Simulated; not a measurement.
Turn this script for the program through its Python package into the input file that the command-line program reads.

The cells in order, each with its output:

```python
import warnings

import dft as az
import numpy as np
```

```python
warnings.simplefilter("ignore", az.DeckWarning)
```

```python
vectors = np.array([
    [4.18625, 0.0, 0.0],
    [0.0, 4.73417, 0.0],
    [0.0, 0.0, 2.86275],
])
crystal = (
    az.Lattice.of(vectors)
    .atom("Al", (0.5, 0.5, 0.5))
    .atom("Al", (0.0, 0.0, 0.0))
    .atom("H", (0.5, 0.0, 0.5))
    .atom("H", (0.0, 0.5, 0.0))
    .atom("O", (0.73908, 0.14517, 0.5))
    .atom("O", (0.26092, 0.85483, 0.5))
    .atom("O", (0.76092, 0.64517, 0.0))
    .atom("O", (0.23908, 0.35483, 0.0))
)
```

```python
len(crystal.resolved().sites)
```

    8

```python
setup = (
    crystal.calculation()
    .kpoints(spacing=0.4)
    .functional("pbesol")
    .occupations("fermi_dirac", width=0.02)
    .stress()
    .band_table()
)
out = setup.run(threads=1)
rep = out.report
```

    

```python
out.lattice.cell_ang
```

    array([[4.18625, 0.     , 0.     ],
           [0.     , 4.73417, 0.     ],
           [0.     , 0.     , 2.86275]])

```python
rep["kpoints_frac"][:4]
```

    [[0.0, 0.0, 0.0], [0.0, 0.0, 0.16666666666666666], [0.0, 0.0, 0.3333333333333333], [0.0, 0.0, -0.5]]

```python
print("%-22s %14.5f eV" % ("F = E - TS", rep["free_energy_ev"]))
print("%-22s %14.5f eV" % ("E", rep["internal_energy_ev"]))
print("%-22s %14.5f eV" % ("Harris-Foulkes", rep["harris_foulkes_ev"]))
print("%-22s %14.5f eV" % ("Fermi level", rep["fermi_energy_ev"]))

stress = np.array(rep["stress_gpa"])
print(f"pressure {np.trace(stress) / 3:.3f} GPa")
print("stress tensor, GPa, positive in compression")
np.round(stress, 3) + 0.0
```

    F = E - TS                -3332.37053 eV
    E                         -3332.37053 eV
    Harris-Foulkes            -3332.37053 eV
    Fermi level                   9.54642 eV
    pressure -4.729 GPa
    stress tensor, GPa, positive in compression
    array([[-4.589,  0.   ,  0.   ],
           [ 0.   , -4.788,  0.   ],
           [ 0.   ,  0.   , -4.81 ]])

```python
print("energy terms (eV)")
for term, value in rep["components"].items():
    if abs(value) > 1e-9:
        print(f"  {term:26s} {value:16.5f}")
```

    energy terms (eV)
      e_band                             -2.64056
      e_kinetic                         789.22904
      e_local                         -1353.94346
      e_nonlocal                        213.84723
      e_hartree                         481.90534
      e_xc                             -393.00295
      e_vxc                            -462.37508
      e_paw                           -1521.45458
      e_vpaw                           -153.21714
      e_augmentation_tail                 0.00833
      e_ewald                         -1549.13892
      e_core_change                       0.17943

```python
gap = None if "band_edges_ev" not in rep else rep["band_edges_ev"][1] - rep["band_edges_ev"][0]
print("gap on the k mesh:", "withheld (metal, or smearing too wide to tell)" if gap is None else f"{gap:.3f} eV")
print("lowest empty less highest filled band, by band count:", round(rep["gap_by_band_count_ev"], 3), "eV")
```

    gap on the k mesh: 5.805 eV
    lowest empty less highest filled band, by band count: 5.805 eV

```python
table = np.array(rep["eigenvalues_ev"]) - rep["fermi_energy_ev"]
filling = np.array(rep["occupations"])
weights = np.tile(rep["kweights"], len(table) // len(rep["kweights"]))
print("band   lowest  highest (eV from E_F)  electrons")
for band in range(table.shape[1]):
    if table[:, band].max() > -8:
        print(f"{band + 1:4d} {table[:, band].min():8.3f} {table[:, band].max():8.3f} {weights @ filling[:, band]:18.4f}")
print("electrons counted from the table:", round(float(weights @ filling.sum(axis=1)), 5))
```

    band   lowest  highest (eV from E_F)  electrons
       7   -9.215   -6.839             2.0000
       8   -9.213   -5.902             2.0000
       9   -7.393   -4.709             2.0000
      10   -7.329   -4.709             2.0000
      11   -6.458   -4.350             2.0000
      12   -6.458   -3.955             2.0000
      13   -5.227   -3.777             2.0000
      14   -5.227   -3.530             2.0000
      15   -4.031   -2.961             2.0000
      16   -4.031   -2.903             2.0000
      17    2.902    7.736             0.0000
      18    5.354    8.244             0.0000
      19    6.062    8.772             0.0000
      20    6.062    8.894             0.0000
      21    8.056   10.295             0.0000
      22    8.056   10.525             0.0000
    electrons counted from the table: 32.0

```python
print("doubts on the final state:", rep["published_state_doubts"] or "none")
print("warnings:", sorted({n["data"]["kind"] for n in out.notices if n["data"].get("severity") in ("warning", "doubt")}) or "none")
```

    doubts on the final state: none
    warnings: none

`input.yaml`:
```yaml
crystal:
  lattice:
    - [4.18625, 0.0, 0.0]
    - [0.0, 4.73417, 0.0]
    - [0.0, 0.0, 2.86275]
  atoms:
    - { symbol: Al, position: [0.5, 0.5, 0.5] }
    - { symbol: Al, position: [0.0, 0.0, 0.0] }
    - { symbol: H, position: [0.5, 0.0, 0.5] }
    - { symbol: H, position: [0.0, 0.5, 0.0] }
    - { symbol: O, position: [0.73908, 0.14517, 0.5] }
    - { symbol: O, position: [0.26092, 0.85483, 0.5] }
    - { symbol: O, position: [0.76092, 0.64517, 0.0] }
    - { symbol: O, position: [0.23908, 0.35483, 0.0] }
kpoints:
  mp_grid: { kspacing: 0.4 }
hamiltonian:
  xc: pbesol
scf:
  occupations: { method: fermi_dirac, width: 0.02 }
output:
  stress: true
  eigenvalues: true
```

The program run on that file:
```console
$ dft run input.yaml --threads 1 --pin off --max-ram 3072MiB --backend cpu --events-out ev --progress --plain --runs-dir out
Engine: dft, aarch64-unknown-linux-gnu
Pseudopotentials: kind: paw
Pseudopotential: Al, paw, valence charge 3, recommended cutoff 420 eV (normal), Al.paw
Pseudopotential: H, paw, valence charge 1, recommended cutoff 420 eV (normal), H.paw
Pseudopotential: O, paw, valence charge 6, recommended cutoff 420 eV (normal), O.paw
Functional definition: PBEsol
  exchange = pbesol_x
  correlation = pbesol_c
Crystal: 8 atoms, lattice volume = 56.735 Å³
Basis set: ecut = 420 eV, 1115 PW (Γ)
Bands: 24, of which v1, the nominal top of the filled ones, is band 16 counted from 1 (15 counted from 0)
Symmetry: 8 space group operations
Space group: Pnnm (ITA 58), of the structure as read, at distance tolerance 3.8e-5 Å
k-points: 36 of 96
Non-local potential: Al, projectors of the file, l = 0: 2, l = 1: 2, l = 2: 1
Non-local potential: H, projectors of the file, l = 0: 2, l = 1: 1
Non-local potential: O, projectors of the file, l = 0: 2, l = 1: 2, l = 2: 1
PAW form: soft (Blöchl's): semilocal exchange-correlation on the pseudo side does not see the compensation charge
PAW frozen core: Al, regenerated for the run's functional, and the local potential with it (the file was generated under x = pbe(κ = 0.804, μ = 0.2195149727645171), c = pbe(β = 0.06672455060314922))
PAW frozen core: O, regenerated for the run's functional, and the local potential with it (the file was generated under x = pbe(κ = 0.804, μ = 0.2195149727645171), c = pbe(β = 0.06672455060314922))
PAW one-centre angular grid: Al, 110 points (default); XC on 64 Gauss nodes
PAW one-centre angular grid: H, 110 points (default); XC on 64 Gauss nodes
PAW one-centre angular grid: O, 110 points (default); XC on 64 Gauss nodes
Initial density: superposition of atomic densities (neutral atoms: chi_scale 0, normalization atom), corrected by the library's trained network
Initial wavefunctions: pseudopotential atomic-orbital guess
Functional: x = pbesol(κ = 0.804, μ = 0.12345679012345678), c = pbesol(β = 0.046)
SCF iter   1: F=—  HF=-3332.399466 eV  |F-HF|=—  |Δ(HF+E_count)|=         —  Δρ=1.49e-2  dr2=9.54e-2  ethr=1.77e-3  ⟨swp⟩=6.2  Hψ=4462  notcnv=0  defer=1
preconditioner: auto → none  [insulator: Δε(μ)=5.673 eV  Ē_g=18.048 eV  σ=0.020 eV  W_gap=1.00  n_scr=10 (ndim 8)  ℏωp=27.9 eV  f_vac=0.000  D(μ)=0.00/eV (n_scr^D=0)  ε∞_Penn≈3.4]
SCF iter   2: F=—  HF=-3332.371220 eV  |F-HF|=—  |Δ(HF+E_count)|=   2.82e-2  Δρ=2.73e-3  dr2=3.35e-3  ethr=2.98e-4  ⟨swp⟩=2.8  Hψ=1783  notcnv=0  defer=128
SCF iter   3: F=—  HF=-3332.370529 eV  |F-HF|=—  |Δ(HF+E_count)|=   6.91e-4  Δρ=8.73e-4  dr2=1.75e-4  ethr=1.05e-5  ⟨swp⟩=2.1  Hψ=1296  notcnv=0  defer=56
automatic band count: iteration 3 solves 22 bands in place of 24: the levels show a gap, and the empty bands left out lie too high to hold charge; the band table lists the bands solved (type scf.n_extra_bands for more)
SCF iter   4: F=—  HF=-3332.370534 eV  |F-HF|=—  |Δ(HF+E_count)|=   4.28e-6  Δρ=5.98e-5  dr2=7.94e-7  ethr=5.47e-7  ⟨swp⟩=2.2  Hψ=1320  notcnv=0  defer=56
SCF iter   5: F=—  HF=-3332.370535 eV  |F-HF|=—  |Δ(HF+E_count)|=   1.35e-6  Δρ=8.16e-6  dr2=1.45e-8  ethr=2.48e-9  ⟨swp⟩=2.6  Hψ=1351  notcnv=0  defer=56
SCF iter   6: F=-3332.370535 eV  HF=-3332.370535 eV  |F-HF|=8.59e-11  |Δ(HF+E_count)|=   4.37e-9  Δρ=1.01e-6  dr2=1.67e-10  ethr=4.54e-11  ⟨swp⟩=4.8  Hψ=3032  notcnv=0
SCF 1 converged in 6 iterations: F = -3332.370535 eV  dr2 = 1.67e-10
  greatest PAW one-centre occupation: 0.857 electrons in one spin orbital (limit 2), on the O atom at site 7 (counted from 0), in its partial waves of l = 0
SCF converged after 6 iterations
Free energy (F): -3332.370535 eV
Harris-Foulkes:  -3332.370535 eV  (|F-HF|=8.59e-11)
Internal energy: -3332.370535 eV  (E = F + TS)
E sigma→0 (E₀):  -3332.370535 eV
Fermi energy:    9.546421 eV
--- Per-component energies (eV) ---
  E_band       = -2.640558
  E_kinetic    = 789.229044
  E_local      = -1353.943460  (includes V_loc(G=0)·N_el)
  E_nonlocal   = 213.847230
  E_hartree    = 481.905345
  E_xc         = -393.002948
  E_vxc        = -462.375076  (∫ρ·V_xc dr)
  E_paw        = -1521.454582  (= ΣΔE_a)
  E_vpaw       = -153.217139  (= ΣTr[D̂ρ^β])
  E_aug_tail   = 0.008330  (compensation charges beyond the density's cutoff)
  E_ewald      = -1549.138923
  E_core_change = 0.179430  (= ΣΔE_core)
  E_smearing   = -0.000000  (= −TS)
  E_closure    = -0.000000  (closes the sum)
  Σ components = -3332.370535   (vs F -3332.370535, Δ=0.00e0)
--- Stress (GPa, compression-positive) ---
       -4.588646       0.000000       0.000000
        0.000000      -4.788055       0.000000
        0.000000       0.000000      -4.809791
  P = ⅓ Tr σ = -4.7288 GPa (-47.288 kbar)
--- Band table (eV; the first three rows and the last of 36) ---
  k-point 0: bands = ["-13.0064", "-10.7202", "-10.0512", "-9.9183", "-1.0591", "0.7873", "1.7083", "2.0009", "3.5420", "3.9886", "4.8978", "5.5916", "5.6828", "6.0167", "6.5854", "6.6434", "12.4483", "15.4243", "15.6168", "17.1682", "18.6376", "19.9140"]
  k-point 1: bands = ["-12.7674", "-10.7295", "-9.9422", "-9.8249", "-0.7889", "0.9378", "1.6398", "2.2166", "3.3186", "3.6853", "4.3512", "4.8636", "5.0227", "5.2555", "6.3850", "6.4976", "13.5655", "16.5716", "16.7120", "18.0665", "18.1424", "19.6962"]
  k-point 2: bands = ["-12.1390", "-10.8872", "-9.7047", "-9.6340", "-0.0747", "1.0439", "1.3277", "2.6349", "2.6845", "2.8455", "3.3322", "4.1198", "4.4057", "4.4615", "5.7700", "6.0647", "15.5359", "17.3257", "18.2197", "18.4400", "18.8225", "19.0918"]
  k-point 35: bands = ["-10.8967", "-10.8967", "-10.1311", "-10.1311", "0.1859", "0.1859", "0.3339", "0.3339", "3.7795", "3.7795", "4.5991", "4.5991", "4.7499", "4.7499", "5.7151", "5.7151", "16.0215", "16.0215", "16.7862", "16.7862", "18.8034", "18.8034"]
```

Notes:
- Total energies depend on the potentials; only differences at equal settings carry meaning. A total without «per atom» is that of the cell as typed.
- Semilocal gaps usually lie well under measured ones.
- The energy terms are those on the plane-wave grid, with the one-centre PAW part apart; e_band, e_vxc and e_vpaw aren't summands of the total.
- Only differences from the Fermi energy are physical; the zero of the scale is a convention.
- In a crystal with a gap the Fermi level's place inside it depends on smearing and mesh.
- The structure comes from a database of computed cells and needn't be a stable or known phase.
- Gaps and levels are Kohn-Sham values on a finite set of k-points.
- Finished in 2.7 s on 1 thread of Arm Neoverse V2 (shared host), peak memory 0.38 GiB.

(Lines on the test bed's own set-up are left out of the output.)
